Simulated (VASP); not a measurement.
BaPbO3: relaxation of the atoms with PBE+rVV10

Crystal: BaPbO3.

```
Pb Ba O
1.0
     4.36222    0.00000    0.00000
     0.00000    4.36222    0.00000
     0.00000    0.00000    4.36222
Pb Ba O
1 1 3
Direct
  0.99813 0.99872 0.99652
  0.50454 0.49943 0.49916
  0.49906 0.00223 0.00207
  0.00099 0.99562 0.49933
  0.00254 0.50310 0.00035
```

The cell comes from a database or a generator and needn't be the stable form of this composition.

The cell isn't the ideal one: atoms moved at random, drawn with an rms of 0.02 Å.

```json
{
 "Program": "VASP 6.6.1",
 "Task": "relaxation of the atoms",
 "Functional": "PBE",
 "Dispersion": "rVV10",
 "Potentials or basis": "VASP PAW PBE potentials, release 64 (Pb_d, Ba_sv, O)",
 "Cutoff": "520 eV",
 "k mesh": "6 × 6 × 6",
 "Occupations": "gaussian, width 0.05 eV",
 "Spin": "no spin polarisation",
 "Monkhorst-Pack mesh": "yes",
 "Atoms held fixed (from 0)": "[0]",
 "Further INCAR settings": "ALGO = Normal; EDIFF = 1e-07; IBRION = 3; POTIM = 0.2; EDIFFG = -0.01; NSW = 40"
}
```

| Item | Value |
| --- | --- |
| Energy gained by relaxing | 1.0 meV/atom |
| Ionic steps | 11 |
| Pressure after relaxing | -1.4 GPa |

Step by step:
```tsv
step	energy change (eV)	largest force (eV/Å)	pressure (GPa)
1	0.0000	0.2859	-1.40
2	-0.0025	0.1937	-1.42
3	-0.0036	0.1175	-1.43
4	-0.0035	0.1193	-1.42
5	-0.0037	0.1255	-1.42
6	-0.0044	0.0709	-1.43
7	-0.0047	0.0501	-1.43
8	-0.0047	0.0584	-1.43
9	-0.0048	0.0560	-1.43
10	-0.0049	0.0329	-1.43
11	-0.0050	0.0100	-1.43
```

Final structure:
```yaml
crystal:
  lattice:
    - [4.36222, 0.00000, 0.00000]
    - [0.00000, 4.36222, 0.00000]
    - [0.00000, 0.00000, 4.36222]
  atoms:
    - { symbol: Pb, position: [0.99813, 0.99872, 0.99652] }
    - { symbol: Ba, position: [0.49755, 0.49859, 0.49516] }
    - { symbol: O, position: [0.49841, 0.00102, 0.99975] }
    - { symbol: O, position: [0.99898, 0.99705, 0.49711] }
    - { symbol: O, position: [0.99992, 0.49880, 0.99873] }
```

Levels at points of the mesh, in eV from the Fermi level:
| k point | band 18 | band 19 | band 20 | band 21 | band 22 | band 23 | band 24 | band 25 |
| --- | --- | --- | --- | --- | --- | --- | --- | --- |
| (0.08, 0.08, 0.08) | -0.89 | -0.72 | -0.49 | -0.49 | -0.17 | 4.95 | 4.95 | 6.43 |

It took 19 min on 1 thread of Intel(R) Xeon(R) Platinum 8488C (Sapphire Rapids), with other jobs on the host, peak memory 0.48 GiB.

Caveat: pairwise dispersion overbinds metals, which lowers pressure and volume. Spin-orbit coupling is left out, which matters for the levels of Ba, Pb.
